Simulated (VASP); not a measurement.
# AgBr: relaxation of the cell

AgBr, Fm-3m (no. 225), 2 atoms in the cell. PBE; PAW potentials Ag_sv_GW, Br_GW (PBE set).

What the run is for: choice of potentials; Relaxation passes: 2.

## Input

INCAR.step1:
```
GGA = PE
ISMEAR = 0
SIGMA = 0.03
LWAVE = False
LCHARG = False
NSW = 60
PREC = Accurate
LASPH = True
LREAL = False
ALGO = Normal
EDIFF = 1E-7
NELM = 120
GGA_COMPAT = False
IBRION = 2
ISIF = 3
EDIFFG = -0.005
NELMIN = 4
ENCUT = 630
EFERMI = MIDGAP
```

INCAR.step3, as INCAR.step1 but for:
```
- NSW = 60
- IBRION = 2
- ISIF = 3
- EDIFFG = -0.005
- NELMIN = 4
+ ISIF = 2
```

KPOINTS:
```
k-points
0
Gamma
  7 7 7
```

POSCAR.step1:
```
AgBr
1.0
    0.0000000000      2.8701500000      2.8701500000
    2.8701500000      0.0000000000      2.8701500000
    2.8701500000      2.8701500000      0.0000000000
Ag Br
1 1
Direct
    0.0000000000      0.0000000000      0.0000000000
    0.5000000000      0.5000000000      0.5000000000
```

Commands (each step's output is kept before the next begins):
```
cat potpaw_PBE.64/Ag_sv_GW/POTCAR potpaw_PBE.64/Br_GW/POTCAR > POTCAR
cp INCAR.step1 INCAR
cp POSCAR.step1 POSCAR
mpirun -np 1 vasp_std > vasp.out
cp CONTCAR POSCAR
mpirun -np 1 vasp_std > vasp.out
cp CONTCAR POSCAR
cp INCAR.step3 INCAR
mpirun -np 1 vasp_std > vasp.out
```

## Result

- Volume (A^3): 49.619
- Pressure left (GPa): 0.01
- Ionic steps: 4
- SCF steps in all: 66

Ionic steps (each pass sets up its plane waves anew for its first cell):

| Pass | Step | Energy (eV) | Volume (A^3/atom) | Pressure (GPa) | SCF steps |
|---|---|---|---|---|---|
| 1 | 1 | -2.92538 | 23.6436 | 2.18 | 14 |
| 1 | 2 | -2.93986 | 24.7636 | -0.01 | 12 |
| 2 | 3 | -2.94239 | 24.7636 | 0.08 | 15 |
| 2 | 4 | -2.94242 | 24.8096 | 0.02 | 10 |

The volume after each pass is 24.7636, 24.8096 A^3/atom.

VASP 6.6.1 took 100 s on 1 core (AMD EPYC 9R45 (Zen 5)), a shared host.
